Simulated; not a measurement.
# Structures of SrAs2Ru2: which is lowest?

Plane-wave DFT with scalar-relativistic PAW potentials, cutoff 420 eV, Γ-centred meshes chosen by cell and gap, Gaussian smearing with energies taken to zero width. Every cell was relaxed (cell and atoms) in a run of its own, within the symmetry of its start. Functional: PBE.

Relaxed structures (starts from databases or built by putting these elements on another compound's sites):
A. I4/mmm, 5 atoms in the computed cell, a = 4.202 Å, c = 11.384 Å; sites (symmetry × multiplicity) Sr 4/mmm × 2, As 4mm × 4, Ru -4m2 × 4; start: database
B. P-3m1, 5 atoms in the computed cell, a = 4.093 Å, c = 7.241 Å; sites (symmetry × multiplicity) Sr -3m. × 1, As 3m. × 2, Ru 3m. × 2; start: built

Q: Rank them by energy. Could pressure change the order?

A:
| structure | group | E − E(lowest) (meV/atom) | V (Å³/atom) | gap on mesh (eV) |
| --- | --- | --- | --- | --- |
| A | I4/mmm | 0.0 | 20.10 | 0.00 |
| B | P-3m1 | 193 | 21.02 | 0.00 |

A is lowest, 193 meV/atom under B. The lowest is also the densest of these, so pressure wouldn't bring one of the others in at first order. Other structures may lie lower than all of these, and vibrations aren't counted.

Timing: of two timed runs behind this (PBE cell relaxation; inputs of 5 atoms), the shorter took 2 min of wall time and the longer 2.1 min, on 1 to 2 threads of Arm Neoverse V1. The hosts were shared with other jobs. The program was a development build.
